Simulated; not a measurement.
# GaAs: the effect of functional

The system is GaAs.

```xyz
2
Lattice="2.6389 0.0000 0.0000 0.0000 5.1983 0.0000 0.0000 0.0000 2.7840" Properties=species:S:1:pos:R:3 pbc="T T T"
As    0.0000    0.0000    0.0017
Ga    0.0000    2.5991    1.8079
```

Measurements of this composition are mostly on another form, of space group No. 216.

The cell isn't the ideal one: volume scaled by 0.96.

Alike in all runs:

```yaml
Program: an electronic-structure code
Task: single point
Potentials_or_basis: all-electron LAPW, scalar-relativistic
Cutoff: 268 eV (chosen from the basis error)
Basis_error_allowed: 0.001 eV/atom
k_mesh: 10 × 5 × 9
Occupations: fermi-dirac, width 0.05 eV
Spin: no spin polarisation
```

```csv
functional,pressure (GPa),largest force (eV/Å)
LDA,-2.9,0.08
PBEsol,-1.0,0.06
r2SCAN,?,?
```

Problem. What does the run with functional r2SCAN give?

Solution. Pressure 0.3 GPa; largest force 0.12 eV/Å.

Wall-clock times with 2 atoms in the input: LDA single point, 46 s; r2SCAN single point, 52 s. They ran on one thread of Arm Neoverse V1. The times give a sense of scale, and aren't a controlled comparison. The hosts were shared, and the program was a development build.
